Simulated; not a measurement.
A relaxation computed with an electronic-structure code, from input to last step.

```yaml
crystal:
  lattice:
    - [3.871353599, 0.0, 0.0]
    - [-1.9356767995, 3.3526905638, 0.0]
    - [0.0, 0.0, 6.3696360673]
  atoms:
    - { symbol: Al, position: [0.3333333333, 0.6666666667, 0.0009033105] }
    - { symbol: Al, position: [0.6666666667, 0.3333333333, 0.5009033105] }
    - { symbol: As, position: [0.3333333333, 0.6666666667, 0.3750966895] }
    - { symbol: As, position: [0.6666666667, 0.3333333333, 0.8750966895] }
basis:
  ecutwfc: 420
kpoints:
  mp_grid: { grid: [9, 9, 4] }
hamiltonian:
  xc: pbe
scf:
  occupations: { method: gaussian, width: 0.02 }
output:
  forces: true
  stress: true
  eigenvalues: true
relax:
  adjacent_minimum: "off"
  f_tol: 0.01
  max_steps: 30
  cell: { stress_tol: 0.1, fix: [volume] }
```

```bash
dft run input.yaml --threads 1 --pin off --max-ram 2560MiB --backend cpu --events-out ev --progress --plain --runs-dir out
```

All numbers below come from DFT PBE, scalar-relativistic, plane waves, PAW.

The volume is held at 0.88 times that of the relaxed cell.

Of 3 frames 3 are shown, positions in Å and forces in eV/Å; the SCF threshold varies from step to step. Steps run on the plane waves of an earlier cell, with a Pulay correction in the pressure. The basis is chosen afresh for the last frame, the zero of the energies, and at times for earlier ones too; energy and pressure step there, also at an unchanged geometry.

```xyz
4
Lattice="3.8714 0.0000 0.0000 -1.9357 3.3527 0.0000 0.0000 0.0000 6.3696" Properties=species:S:1:pos:R:3:forces:R:3 pbc="T T T" step=1 free_energy_over_end_meV_per_atom=0.01 pressure_GPa=11.30
Al    0.0000    2.2351    0.0058    0.0000    0.0000    0.0175
Al    1.9357    1.1176    3.1906    0.0000    0.0000    0.0175
As    0.0000    2.2351    2.3892    0.0000    0.0000   -0.0175
As    1.9357    1.1176    5.5740    0.0000    0.0000   -0.0175
4
Lattice="3.8700 0.0000 0.0000 -1.9350 3.3515 0.0000 0.0000 0.0000 6.3742" Properties=species:S:1:pos:R:3:forces:R:3 pbc="T T T" step=2 free_energy_over_end_meV_per_atom=0.00 pressure_GPa=11.29
Al    0.0000    2.2343    0.0070    0.0000    0.0000    0.0052
Al    1.9350    1.1172    3.1940    0.0000    0.0000    0.0052
As    0.0000    2.2343    2.3897    0.0000    0.0000   -0.0052
As    1.9350    1.1172    5.5768    0.0000    0.0000   -0.0052
4
Lattice="3.8700 0.0000 0.0000 -1.9350 3.3515 0.0000 0.0000 0.0000 6.3742" Properties=species:S:1:pos:R:3:forces:R:3 pbc="T T T" step=3 free_energy_over_end_meV_per_atom=0.00 pressure_GPa=11.29
Al    0.0000    2.2343    0.0070    0.0000    0.0000    0.0052
Al    1.9350    1.1172    3.1940    0.0000    0.0000    0.0052
As    0.0000    2.2343    2.3897    0.0000    0.0000   -0.0052
As    1.9350    1.1172    5.5768    0.0000    0.0000   -0.0052
```

Time: 15 s on 1 thread of Arm Neoverse V2 (shared host), peak memory 0.34 GiB.